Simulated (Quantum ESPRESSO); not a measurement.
# BP (P1) in Quantum ESPRESSO: convergence with wavefunction cutoff

Aim: find how far wavefunction cutoff must go before the results for BP settle, at LDA. This setting moves, with any that are tied to it; all else stays.

Everything below comes from runs of Quantum ESPRESSO 7.5. Logs are shortened: lines on timing, memory, paths and dates and some standing lists are left out, and cuts for length are marked.

## 1. The cell of the first run

The typed cell holds 2 atoms: a = 3.209 Å, b = 3.209 Å, c = 3.209 Å, α = 60.00°, β = 60.00°, γ = 60.00°.

The cell isn't the ideal one: atoms moved at random, drawn with an rms of 0.15 Å.

## 2. With wavefunction cutoff 30 Ry

Input file pw.in:

```
&CONTROL
  calculation = 'scf'
  prefix = 'pwscf'
  outdir = './tmp'
  pseudo_dir = './pseudo'
  tprnfor = .true.
  tstress = .true.
  disk_io = 'nowf'
/
&SYSTEM
  ibrav = 0
  nat = 2
  ntyp = 2
  ecutwfc = 30
  nbnd = 18
  input_dft = 'pz'
  occupations = 'smearing'
  smearing = 'mv'
  degauss = 0.00734986
  noncolin = .true.
  lspinorb = .true.
/
&ELECTRONS
  conv_thr = 4d-10
  electron_maxstep = 120
  mixing_beta = 0.5
/
ATOMIC_SPECIES
P     30.9738 P.upf
B     10.8100 B.upf
CELL_PARAMETERS angstrom
   0.0000000000    2.2690000000    2.2690000000
   2.2690000000    0.0000000000    2.2690000000
   2.2690000000    2.2690000000    0.0000000000
ATOMIC_POSITIONS crystal
P      0.7251220000    0.7641060000    0.7311270000
B     -0.0021640000   -0.0549220000    0.0072740000
K_POINTS automatic
6 6 6 0 0 0
```

Potentials or basis: PseudoDojo 0.4 FR PBE stringent.

Command:

```bash
> OMP_NUM_THREADS=1 pw.x -in pw.in > pw.out
```

It took 16 s on 1 thread of Intel Xeon 6975P-C (Granite Rapids), shared host; peak memory 0.06 GiB.

What came out:

| Quantity | Value |
| --- | --- |
| Free energy | -268.3346 eV |
| Pressure | -2.3 GPa |
| Largest force | 2.379 eV/Å |
| Band gap on the k mesh | none (metal or under the smearing width) |

## 3. With wavefunction cutoff 38 Ry

pw.in: that of step 2 with these lines changed.

```diff
@@ -13,3 +13,3 @@
   ntyp = 2
-  ecutwfc = 30
+  ecutwfc = 38
   nbnd = 18
```

Potentials or basis: PseudoDojo 0.4 FR PBE stringent.

Command:

```bash
> OMP_NUM_THREADS=1 pw.x -in pw.in > pw.out
```

Wall time 18 s (1 thread of Intel Xeon 6975P-C (Granite Rapids), shared host); peak memory 0.08 GiB.

Results:

```yaml
Free_energy: -268.5365 eV
Pressure: -0.9 GPa
Largest_force: 2.346 eV/Å
Band_gap_on_the_k_mesh: none (metal or under the smearing width)
```

## 4. With wavefunction cutoff 46 Ry

pw.in: that of step 3 with these lines changed.

```diff
@@ -13,3 +13,3 @@
   ntyp = 2
-  ecutwfc = 38
+  ecutwfc = 46
   nbnd = 18
```

Command:

```bash
> OMP_NUM_THREADS=1 pw.x -in pw.in > pw.out
```

Run time: 30 s. Hardware: 1 thread of Intel Xeon 6975P-C (Granite Rapids), shared host; peak memory 0.1 GiB.

Results:

```yaml
Free_energy: -268.6267 eV
Pressure: -0.1 GPa
Largest_force: 2.346 eV/Å
Band_gap_on_the_k_mesh: none (metal or under the smearing width)
```

## 5. With wavefunction cutoff 53 Ry

pw.in: that of step 4 with these lines changed.

```diff
@@ -13,3 +13,3 @@
   ntyp = 2
-  ecutwfc = 46
+  ecutwfc = 53
   nbnd = 18
```

Command:

```bash
> OMP_NUM_THREADS=1 pw.x -in pw.in > pw.out
```

Wall time 31 s (1 thread of Intel Xeon 6975P-C (Granite Rapids), shared host); peak memory 0.11 GiB.

Results:

```yaml
Free_energy: -268.6605 eV
Pressure: 0.5 GPa
Largest_force: 2.346 eV/Å
Band_gap_on_the_k_mesh: none (metal or under the smearing width)
```

## 6. With wavefunction cutoff 61 Ry

pw.in: that of step 5 with these lines changed.

```diff
@@ -13,3 +13,3 @@
   ntyp = 2
-  ecutwfc = 53
+  ecutwfc = 61
   nbnd = 18
```

Potentials or basis: PseudoDojo 0.4 FR PBE stringent.

Command:

```bash
> OMP_NUM_THREADS=1 pw.x -in pw.in > pw.out
```

Wall time 37 s (1 thread of Intel Xeon 6975P-C (Granite Rapids), shared host); peak memory 0.13 GiB.

The run converged. Its results:

```yaml
Free_energy: -268.6783 eV
Pressure: 0.9 GPa
Largest_force: 2.345 eV/Å
Band_gap_on_the_k_mesh: none (metal or under the smearing width)
```

## 7. With wavefunction cutoff 68 Ry

pw.in: that of step 6 with these lines changed.

```diff
@@ -13,3 +13,3 @@
   ntyp = 2
-  ecutwfc = 61
+  ecutwfc = 68
   nbnd = 18
```

Command:

```bash
> OMP_NUM_THREADS=1 pw.x -in pw.in > pw.out
```

Run time: 38 s. Hardware: 1 thread of Intel Xeon 6975P-C (Granite Rapids), shared host; peak memory 0.15 GiB.

It converged, with:

```
Free energy            : -268.6834 eV
Pressure               : 1.0 GPa
Largest force          : 2.344 eV/Å
Band gap on the k mesh : none (metal or under the smearing width)
```

## 8. With wavefunction cutoff 76 Ry

pw.in: that of step 7 with these lines changed.

```diff
@@ -13,3 +13,3 @@
   ntyp = 2
-  ecutwfc = 68
+  ecutwfc = 76
   nbnd = 18
```

Command:

```bash
> OMP_NUM_THREADS=1 pw.x -in pw.in > pw.out
```

It took 50 s on 1 thread of Intel Xeon 6975P-C (Granite Rapids), shared host; peak memory 0.18 GiB.

It converged, with:

```yaml
Free_energy: -268.6850 eV
Pressure: 1.1 GPa
Largest_force: 2.344 eV/Å
Band_gap_on_the_k_mesh: none (metal or under the smearing width)
```

## 9. With wavefunction cutoff 91 Ry

pw.in: that of step 8 with these lines changed.

```diff
@@ -13,3 +13,3 @@
   ntyp = 2
-  ecutwfc = 76
+  ecutwfc = 91
   nbnd = 18
```

Potentials or basis: PseudoDojo 0.4 FR PBE stringent.

Command:

```bash
> OMP_NUM_THREADS=1 pw.x -in pw.in > pw.out
```

It took 75 s on 1 thread of Intel Xeon 6975P-C (Granite Rapids), shared host; peak memory 0.22 GiB.

The run converged. Its results:

| Quantity | Value |
| --- | --- |
| Free energy | -268.6855 eV |
| Pressure | 1.2 GPa |
| Largest force | 2.344 eV/Å |
| Band gap on the k mesh | none (metal or under the smearing width) |

## 10. With wavefunction cutoff 114 Ry

pw.in: that of step 9 with these lines changed.

```diff
@@ -13,3 +13,3 @@
   ntyp = 2
-  ecutwfc = 91
+  ecutwfc = 114
   nbnd = 18
```

Potentials or basis: PseudoDojo 0.4 FR PBE stringent.

Command:

```bash
> OMP_NUM_THREADS=1 pw.x -in pw.in > pw.out
```

pw.out:

```text
This program is part of the open-source Quantum ESPRESSO suite
     for quantum simulation of materials; please cite
         "P. Giannozzi et al., J. Phys.:Condens. Matter 21 395502 (2009);
         "P. Giannozzi et al., J. Phys.:Condens. Matter 29 465901 (2017);
         "P. Giannozzi et al., J. Chem. Phys. 152 154105 (2020);
     in publications or presentations arising from this work. More details at

     IMPORTANT: XC functional enforced from input :
     Exchange-correlation= PZ
                           (   1   1   0   0   0   0   0)
     Any further DFT definition will be discarded
     Please, verify this is what you really want

     G-vector sticks info
     --------------------
     sticks:   dense  smooth     PW     G-vecs:    dense   smooth      PW
     Sum        1159    1159    349                25893    25893    4111

     Using Slab Decomposition

     bravais-lattice index     =            0
     lattice parameter (alat)  =       6.0638  a.u.
     unit-cell volume          =     157.6631 (a.u.)^3
     number of atoms/cell      =            2
     number of atomic types    =            2
     number of electrons       =         8.00
     number of Kohn-Sham states=           18
     kinetic-energy cutoff     =     114.0000  Ry
     charge density cutoff     =     456.0000  Ry
     scf convergence threshold =      4.0E-10
     mixing beta               =       0.5000
     number of iterations used =            8  plain     mixing
     Exchange-correlation= PZ
                           (   1   1   0   0   0   0   0)
     Non magnetic calculation with spin-orbit

     celldm(1)=   6.063849  celldm(2)=   0.000000  celldm(3)=   0.000000
     celldm(4)=   0.000000  celldm(5)=   0.000000  celldm(6)=   0.000000

     crystal axes: (cart. coord. in units of alat)
               a(1) = (   0.000000   0.707107   0.707107 )
               a(2) = (   0.707107   0.000000   0.707107 )
               a(3) = (   0.707107   0.707107   0.000000 )

     reciprocal axes: (cart. coord. in units 2 pi/alat)
               b(1) = ( -0.707107  0.707107  0.707107 )
               b(2) = (  0.707107 -0.707107  0.707107 )
               b(3) = (  0.707107  0.707107 -0.707107 )

     PseudoPot. # 1 for P  read from file:
     P.upf
     Pseudo is Norm-conserving + core correction, Zval =  5.0
     Generated using ONCVPSP code by D. R. Hamann
     Using radial grid of 1298 points, 10 beta functions with:
                l(1) =   0
                l(2) =   0
                l(3) =   1
                l(4) =   1
                l(5) =   1
                l(6) =   1
                l(7) =   2
                l(8) =   2
                l(9) =   2
               l(10) =   2

     PseudoPot. # 2 for B  read from file:
     B.upf
     Pseudo is Norm-conserving + core correction, Zval =  3.0
     Generated using ONCVPSP code by D. R. Hamann
     Using radial grid of 1534 points,  6 beta functions with:
                l(1) =   0
                l(2) =   0
                l(3) =   1
                l(4) =   1
                l(5) =   1
                l(6) =   1

     atomic species   valence    mass     pseudopotential
     P                 5.00    30.97380     P ( 1.00)
     B                 3.00    10.81000     B ( 1.00)

     No symmetry found

   Cartesian axes

     site n.     atom                  positions (alat units)
         1        P      tau(   1) = (   1.0572894   1.0297235   1.0530432  )
         2        B      tau(   2) = (  -0.0336922   0.0036133  -0.0403659  )

     number of k points=   112  Marzari-Vanderbilt smearing, width (Ry)=  0.0073

     Number of k-points >= 100: set verbosity='high' to print them.

     Dense  grid:    25893 G-vectors     FFT dimensions: (  45,  45,  45)

     Initial potential from superposition of free atoms

     starting charge       7.9996, renormalised to       8.0000
     Starting wfcs are   16 randomized atomic wfcs +    2 random wfcs

     Self-consistent Calculation

     iteration #  1     ecut=   114.00 Ry     beta= 0.50
     Davidson diagonalization with overlap
     ethr =  1.00E-02,  avg # of iterations =  5.8

     total energy              =     -19.72386908 Ry
     estimated scf accuracy    <       0.15652351 Ry

     iteration #  2     ecut=   114.00 Ry     beta= 0.50
     Davidson diagonalization with overlap
     ethr =  1.96E-03,  avg # of iterations =  1.1

     total energy              =     -19.74723294 Ry
     estimated scf accuracy    <       0.01044288 Ry

     iteration #  3     ecut=   114.00 Ry     beta= 0.50
     Davidson diagonalization with overlap
     ethr =  1.31E-04,  avg # of iterations =  3.7

     total energy              =     -19.74787006 Ry
     estimated scf accuracy    <       0.00164633 Ry

     iteration #  4     ecut=   114.00 Ry     beta= 0.50
     Davidson diagonalization with overlap
     c_bands:  1 eigenvalues not converged
     c_bands:  1 eigenvalues not converged
     ethr =  2.06E-05,  avg # of iterations =  3.9

     total energy              =     -19.74802847 Ry
     estimated scf accuracy    <       0.00003976 Ry

     iteration #  5     ecut=   114.00 Ry     beta= 0.50
     Davidson diagonalization with overlap
     c_bands:  2 eigenvalues not converged
     ethr =  4.97E-07,  avg # of iterations =  4.3

     total energy              =     -19.74803854 Ry
     estimated scf accuracy    <       0.00000978 Ry

     iteration #  6     ecut=   114.00 Ry     beta= 0.50
     Davidson diagonalization with overlap
     ethr =  1.22E-07,  avg # of iterations =  1.1

     total energy              =     -19.74803987 Ry
     estimated scf accuracy    <       0.00000002 Ry

     iteration #  7     ecut=   114.00 Ry     beta= 0.50
     Davidson diagonalization with overlap
     ethr =  2.04E-10,  avg # of iterations =  4.1

     total energy              =     -19.74803993 Ry
     estimated scf accuracy    <          3.4E-09 Ry

     iteration #  8     ecut=   114.00 Ry     beta= 0.50
     Davidson diagonalization with overlap
     ethr =  4.27E-11,  avg # of iterations =  1.4

     End of self-consistent calculation

     Number of k-points >= 100: set verbosity='high' to print the bands.

     the Fermi energy is    10.2171 ev

!    total energy              =     -19.74803993 Ry
     estimated scf accuracy    <          2.7E-10 Ry
     smearing contrib. (-TS)   =      -0.00003544 Ry
     internal energy E=F+TS    =     -19.74800449 Ry

     The total energy is F=E-TS. E is the sum of the following terms:
     one-electron contribution =       6.57333741 Ry
     hartree contribution      =       1.23500803 Ry
     xc contribution           =      -6.60734045 Ry
     ewald contribution        =     -20.94900949 Ry

     convergence has been achieved in   8 iterations

     Forces acting on atoms (cartesian axes, Ry/au):

     atom    1 type  1   force =    -0.04574522    0.05832464   -0.05309664
     atom    2 type  2   force =     0.04574522   -0.05832464    0.05309664

     Total force =     0.128947     Total SCF correction =     0.000002

     Computing stress (Cartesian axis) and pressure

          total   stress  (Ry/bohr**3)                   (kbar)     P=       11.55
   0.00009472   0.00024528  -0.00027722           13.93       36.08      -40.78
   0.00024528   0.00006345   0.00020132           36.08        9.33       29.62
  -0.00027722   0.00020132   0.00007738          -40.78       29.62       11.38

=------------------------------------------------------------------------------=
   JOB DONE.
=------------------------------------------------------------------------------=
```

It took 2 min on 1 thread of Intel Xeon 6975P-C (Granite Rapids), shared host; peak memory 0.3 GiB.

What came out:

```
Free energy            : -268.6858 eV
Pressure               : 1.2 GPa
Largest force          : 2.344 eV/Å
Band gap on the k mesh : none (metal or under the smearing width)
```

## 11. The series at a glance

```
wavefunction cutoff  energy less the tightest run, at zero smearing (meV/atom)  pressure (GPa)  largest force (eV/Å)  SCF cycles  CPU time (s)  peak memory (GiB)
              30 Ry                                                     175.59           -2.34                 2.379           8            16               0.06
              38 Ry                                                      74.63           -0.93                 2.346           8            18               0.08
              46 Ry                                                      29.55           -0.07                 2.346           8            30                0.1
              53 Ry                                                      12.63            0.45                 2.346           8            31               0.11
              61 Ry                                                       3.75            0.86                 2.345           8            37               0.13
              68 Ry                                                       1.21            1.04                 2.344           8            38               0.15
              76 Ry                                                       0.37            1.13                 2.344           8            50               0.18
              91 Ry                                                       0.16            1.15                 2.344           8            75               0.22
             114 Ry                                                       0.00            1.16                 2.344           8           120                0.3
```

Against the tightest run, the energy stays within 1 meV/atom from 76 Ry on; the pressure stays within 0.1 GPa from 76 Ry on; the largest force stays within 0.005 eV/Å from 38 Ry on. The tightest run that finished is the yardstick and may itself not be fully converged.

Caveats: all runs use coarse meshes; the potentials were made for another functional, which shifts forces and pressure.
